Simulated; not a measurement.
The system is Sn2Pt.

```xyz
3
Lattice="0.0000 3.2125 3.2125 3.2125 0.0000 3.2125 3.2125 3.2125 0.0000" Properties=species:S:1:pos:R:3 pbc="T T T"
Pt    0.0000    0.0000    0.0000
Sn    4.8187    4.8187    4.8187
Sn    1.6062    1.6062    1.6062
```

Program: an electronic-structure code. Alike in all runs: potentials or basis built-in PAW; cell as given. Hardware: 2 threads of Arm Neoverse V1, with other jobs on the host.

Order these runs on this cell by their wall time, lowest first.
A. task band structure; level PBEsol; spin SOC, no magnetisation; k mesh 5 × 5 × 5; cutoff (eV) 420; smearing fermi-dirac 0.05 eV; points for each segment of the path 14
B. task single point; level PBE; spin off; k mesh 7 × 7 × 7; cutoff (eV) 420; smearing gaussian 0.012 eV
C. task band structure; level r2SCAN; spin off; k mesh 7 × 7 × 7; cutoff (eV) 500; smearing fermi-dirac 0.05 eV; points for each segment of the path 14
D. task band structure; level RPBE; spin off; k mesh 7 × 7 × 7; cutoff (eV) 420; smearing fermi-dirac 0.05 eV; points for each segment of the path 14

B (1.3 s), D (4.6 s), C (9.5 s), A (76 s).
